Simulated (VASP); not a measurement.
## NaCoO₂ (database structure): a PBE single-point calculation in VASP

INCAR

```
LCHARG = .FALSE.
NSW = 0
SIGMA = 0.02
ENCUT = 520
NBANDS = 22
IBRION = -1
LREAL = .FALSE.
ISIF = 2
LASPH = .TRUE.
EDIFF = 1E-7
PREC = Accurate
GGA = PE
ISMEAR = -1
LWAVE = .FALSE.
NELM = 120
```

KPOINTS

```
KPOINTS created by Atomic Simulation Environment
0
Gamma
10 10 10
0 0 0
```

KPOINTS_OPT

```
special points
11
Reciprocal
0.0000000000 0.0000000000 0.0000000000 1
-0.5000000000 -0.5000000000 -0.5000000000 1
-0.5000000000 -0.1829690963 -0.8170309037 1
-0.1829690963 0.1829690963 -0.5000000000 1
0.0000000000 0.0000000000 -0.5000000000 1
0.0000000000 0.3414845482 -0.3414845482 1
-0.3414845482 0.0000000000 -0.6585154518 1
-0.5000000000 0.0000000000 -0.5000000000 1
0.2000000000 0.4000000000 0.4000000000 1
0.3229170000 -0.5000000000 -0.5000000000 1
0.1614580000 0.4218750000 0.4218750000 1
```

POSCAR

```
Na Co O
 1.0000000000000000
     1.4325486446210836    0.8270823456157523    5.2890412459537561
    -1.4325486446210836    0.8270823456157523    5.2890412459537561
    -0.0000000000000000   -1.6541646911818959    5.2890412459615126
 Na  Co  O
   1   1   2
Cartesian
 -0.0000000000000000  0.0000000000083965  2.6855754138125012
  0.0000000000000001  0.0000000000495750 15.8563696115991508
  0.0000000000000000  0.0000000000196246  6.2768474812423447
  0.0000000000000000  0.0000000000299379  9.5754830609953743
```

VASP ran with the recommended PBE PAW datasets (28 valence electrons in the cell).

Command

```
mpirun -np 1 vasp_std
```

OSZICAR

```
N       E                     dE             d eps       ncg     rms          rms(c)
DAV:   1     0.271568106153E+03    0.27157E+03   -0.13962E+04  5160   0.165E+03
DAV:   2    -0.294287344917E+01   -0.27451E+03   -0.25299E+03  5380   0.410E+02
DAV:   3    -0.287921348886E+02   -0.25849E+02   -0.25373E+02  6004   0.132E+02
DAV:   4    -0.293592145172E+02   -0.56708E+00   -0.56609E+00  5850   0.208E+01
DAV:   5    -0.293755180496E+02   -0.16304E-01   -0.16303E-01  6702   0.335E+00    0.219E+01
DAV:   6    -0.295415504677E+02   -0.16603E+00   -0.10719E+02  6994   0.960E+01    0.271E+01
DAV:   7    -0.236551221667E+02    0.58864E+01   -0.35964E+01  5978   0.106E+02    0.714E+00
DAV:   8    -0.233871005799E+02    0.26802E+00   -0.30719E+00  7126   0.186E+01    0.183E+00
DAV:   9    -0.233911482504E+02   -0.40477E-02   -0.15298E-01  6286   0.305E+00    0.789E-01
DAV:  10    -0.233895196944E+02    0.16286E-02   -0.18832E-02  6874   0.140E+00    0.264E-01
DAV:  11    -0.233899081787E+02   -0.38848E-03   -0.40471E-03  5972   0.562E-01    0.879E-02
DAV:  12    -0.233900611919E+02   -0.15301E-03   -0.59942E-04  6104   0.219E-01    0.411E-02
DAV:  13    -0.233900672206E+02   -0.60287E-05   -0.90010E-05  6788   0.882E-02    0.993E-03
DAV:  14    -0.233900731632E+02   -0.59426E-05   -0.18529E-05  5354   0.405E-02    0.448E-03
DAV:  15    -0.233900741035E+02   -0.94026E-06   -0.19322E-06  5498   0.168E-02    0.257E-03
DAV:  16    -0.233900741183E+02   -0.14810E-07   -0.10241E-06  5488   0.139E-02    0.142E-03
DAV:  17    -0.233900741314E+02   -0.13085E-07   -0.20536E-07  4090   0.647E-03
   1 F= -.23390074E+02 E0= -.23390074E+02  d E =-.120077E-11
       N       E                     dE             ncg
DAV:   1     0.570375764028E+04   -0.74319E+04      492
DAV:   2     0.291976061739E+04   -0.27840E+04      514
DAV:   3     0.267464754984E+04   -0.24511E+03      592
DAV:   4     0.266914848871E+04   -0.54991E+01      550
DAV:   5     0.266895615313E+04   -0.19234E+00      630
DAV:   6     0.266894295988E+04   -0.13193E-01      670
DAV:   7     0.266894289340E+04   -0.66483E-04      636
DAV:   8     0.266894289242E+04   -0.98113E-06      634
DAV:   9     0.266894289241E+04   -0.82996E-08      398
```

From OUTCAR

```
k-points           NKPTS =    116   k-points in BZ     NKDIM =    116   number of bands    NBANDS=     22

   NELECT =      28.0000    total number of electrons

   dimension x,y,z NGX =    42 NGY =   42 NGZ =   42
   dimension x,y,z NGXF=    84 NGYF=   84 NGZF=   84

  energy-cutoff  :      520.00
  volume of cell :       37.60
      direct lattice vectors                 reciprocal lattice vectors
     1.432548645  0.827082346  5.289041246     0.349028287  0.201511576  0.063023395
    -1.432548645  0.827082346  5.289041246    -0.349028287  0.201511576  0.063023395
     0.000000000 -1.654164691  5.289041246     0.000000000 -0.403023151  0.063023395

 k-points in reciprocal lattice and weights: KPOINTS created by Atomic Simulation Env
   0.00000000  0.00000000  0.00000000       0.001
   0.10000000  0.00000000  0.00000000       0.006
   0.20000000  0.00000000  0.00000000       0.006
   0.30000000  0.00000000  0.00000000       0.006
   0.40000000  0.00000000 -0.00000000       0.006
   0.50000000  0.00000000  0.00000000       0.003
   0.10000000  0.10000000  0.00000000       0.006
   0.20000000  0.10000000  0.00000000       0.012
   ...

 E-fermi :   6.3884

 k-point     1 :       0.0000    0.0000    0.0000
  band No.  band energies     occupation
      1     -17.6456      2.00000
      2     -17.4722      2.00000
      3     -17.4722      2.00000
      4     -14.0474      2.00000
      5     -12.1903      2.00000
      6      -0.8646      2.00000
      7       0.7444      2.00000
      8       0.7444      2.00000
      9       3.4223      2.00000
     10       3.7783      2.00000
     11       3.7783      2.00000
     12       4.7367      2.00000
     13       4.7367      2.00000
     14       5.5715      2.00000
     15       8.0158      0.00000
     16       8.0158      0.00000
     17       9.5344      0.00000
     18      14.3581      0.00000
     19      15.7492      0.00000
     20      22.9891      0.00000
     21      23.5723      0.00000
     22      23.5723      0.00000

 k-point     2 :       0.1000    0.0000    0.0000
  band No.  band energies     occupation
      1     -17.6324      2.00000
      2     -17.5104      2.00000
      3     -17.4792      2.00000
      4     -13.9248      2.00000
      5     -12.1932      2.00000
      6      -0.7019      2.00000
      7       0.5621      2.00000
      8       0.8008      2.00000
      9       3.0340      2.00000
     10       3.4433      2.00000
     11       3.5837      2.00000
     12       4.9108      2.00000
     13       5.0232      2.00000
     14       5.6237      2.00000
     15       7.7465      0.00000
     16       7.9505      0.00000
     17       9.9538      0.00000
     18      14.8178      0.00000
     19      15.9652      0.00000
     20      22.2068      0.00000
     21      22.5080      0.00000
     22      23.1207      0.00000

 k-point     3 :       0.2000    0.0000    0.0000
  band No.  band energies     occupation
      1     -17.6116      2.00000
      2     -17.5927      2.00000
      3     -17.4973      2.00000
      4     -13.5913      2.00000
      5     -12.2033      2.00000
      6      -0.2633      2.00000
      7       0.2132      2.00000
      8       0.9428      2.00000
      9       1.7528      2.00000
     10       2.9361      2.00000
     11       3.6948      2.00000
     12       4.9929      2.00000
     13       5.3658      2.00000
     14       5.6996      2.00000
     15       7.3232      0.00000
     16       7.8350      0.00000
     17      10.8640      0.00000
     18      15.7921      0.00000
     19      16.5398      0.00000
     20      20.1236      0.00000
     21      20.9983      0.00000
     22      22.2345      0.00000

 k-point     4 :       0.3000    0.0000    0.0000
  band No.  band energies     occupation
      1     -17.7217      2.00000
      2     -17.5523      2.00000
      3     -17.5197      2.00000
      4     -13.1417      2.00000
      5     -12.2258      2.00000
      6      -0.2065      2.00000
      7       0.1693      2.00000
      8       0.9040      2.00000
      9       1.0888      2.00000
     10       2.5743      2.00000
     11       3.3335      2.00000
     12       4.9615      2.00000
     13       5.4581      2.00000
     14       5.6916      2.00000
     15       7.3012      0.00000
     16       7.8094      0.00000
     17      11.7959      0.00000
     18      16.4817      0.00000
     19      16.9761      0.00000
     20      18.7995      0.00000
     21      19.9595      0.00000
     22      21.2788      0.00000

 k-point     5 :       0.4000    0.0000   -0.0000
  band No.  band energies     occupation
      1     -17.8097      2.00000
      2     -17.5378      2.00000
      3     -17.5165      2.00000
      4     -12.7151      2.00000
      5     -12.2776      2.00000
      6      -0.8871      2.00000
      7       0.2024      2.00000
      8       1.1517      2.00000
      9       1.2766      2.00000
     10       2.4365      2.00000
     11       2.6988      2.00000
     12       4.8575      2.00000
     13       5.3674      2.00000
     14       5.6335      2.00000
     15       7.5415      0.00000
     16       7.8695      0.00000
     17      12.5490      0.00000
     18      15.8148      0.00000
     19      17.2602      0.00000
     20      18.7312      0.00000
     21      19.5748      0.00000
     22      20.8972      0.00000

 k-point     6 :       0.5000    0.0000    0.0000
  band No.  band energies     occupation
      1     -17.8426      2.00000
      2     -17.5447      2.00000
      3     -17.5028      2.00000
      4     -12.4720      2.00000
      5     -12.3691      2.00000
      6      -1.2001      2.00000
      7       0.2489      2.00000
      8       1.1556      2.00000
      9       1.5905      2.00000
     10       2.3392      2.00000
     11       2.4232      2.00000
     12       4.7855      2.00000
     13       5.3031      2.00000
     14       5.6039      2.00000
     15       7.6661      0.00000
     16       7.9060      0.00000
     17      12.9074      0.00000
     18      15.2745      0.00000
     19      17.4379      0.00000
     20      18.6686      0.00000
     21      19.5203      0.00000
     22      20.9571      0.00000

 k-point     7 :       0.1000    0.1000    0.0000
  band No.  band energies     occupation
      1     -17.6333      2.00000
      2     -17.5104      2.00000
      3     -17.4792      2.00000
      4     -13.9188      2.00000
      5     -12.2000      2.00000
      6      -0.6866      2.00000
      7       0.5596      2.00000
      8       0.8009      2.00000
      9       3.0473      2.00000
     10       3.4431      2.00000
     11       3.5408      2.00000
     12       4.9097      2.00000
     13       5.0220      2.00000
     14       5.6411      2.00000
     15       7.7176      0.00000
     16       7.9531      0.00000
     17      10.0111      0.00000
     18      14.7710      0.00000
     19      15.9627      0.00000
     20      22.2832      0.00000
     21      22.4100      0.00000
     22      23.0302      0.00000

 k-point     8 :       0.2000    0.1000    0.0000
  band No.  band energies     occupation
      1     -17.6106      2.00000
      2     -17.5738      2.00000
      3     -17.4944      2.00000
      4     -13.6873      2.00000
      5     -12.2099      2.00000
      6      -0.3808      2.00000
      7       0.3188      2.00000
      8       0.8757      2.00000
      9       2.2117      2.00000
     10       2.9126      2.00000
     11       3.6810      2.00000
     12       5.0458      2.00000
     13       5.2723      2.00000
     14       5.7112      2.00000
     15       7.4348      0.00000
     16       7.7629      0.00000
     17      10.7105      0.00000
     18      15.4063      0.00000
     19      16.4324      0.00000
     20      20.7866      0.00000
     21      21.3602      0.00000
     22      22.2521      0.00000

 k-point     9 :       0.3000    0.1000    0.0000
  band No.  band energies     occupation
      1     -17.6742      2.00000
      2     -17.5685      2.00000
      3     -17.5211      2.00000
      4     -13.2967      2.00000
      5     -12.2229      2.00000
      6      -0.0259      2.00000
      7       0.1321      2.00000
      8       0.8710      2.00000
      9       1.3226      2.00000
     10       2.4153      2.00000
     11       3.5276      2.00000
     12       5.0789      2.00000
     13       5.5004      2.00000
     14       5.6945      2.00000
     15       7.3250      0.00000
     16       7.5886      0.00000
     17      11.5899      0.00000
     18      16.2169      0.00000
     19      17.2324      0.00000
     20      19.1530      0.00000
     21      20.2490      0.00000
     22      21.2714      0.00000

 ...

  Total        1.7163571      1.7163571      1.0706791      0.0000000     -0.0000000      0.0000000
  in kB       73.1361175     73.1361175     45.6229738      0.0000000     -0.0000000      0.0000000
  external PRESSURE =      63.9650696 kB  Pullay stress =       0.0000000 kB

 POSITION                                       TOTAL-FORCE (eV/Angst)
 -----------------------------------------------------------------------------------
      0.00000      0.00000      2.68558         0.000000      0.000000      0.004560
      0.00000      0.00000     15.85637         0.000000     -0.000000     -0.044905
      0.00000      0.00000      6.27685         0.000000      0.000000      0.107380
      0.00000      0.00000      9.57548         0.000000     -0.000000     -0.067035
 -----------------------------------------------------------------------------------
    total drift:                               -0.000000     -0.000000     -0.000325

  FREE ENERGIE OF THE ION-ELECTRON SYSTEM (eV)
  ---------------------------------------------------
  free  energy   TOTEN  =       -23.3900741314 eV

  energy  without entropy=      -23.3900741314  energy(sigma->0) =      -23.39007413
```

```json
{
 "gap between bands v and c": "0.95 eV",
 "least direct gap": "1.01 eV",
 "pressure": "6.4 GPa",
 "largest force": "0.11 eV/Å"
}
```

Band v is the last that the valence electrons fill when counted band by band, and c is the next.

The run took about 4.6 min on one core of a shared host (Intel Xeon Platinum 8488C) and held 0.31 GiB at most.
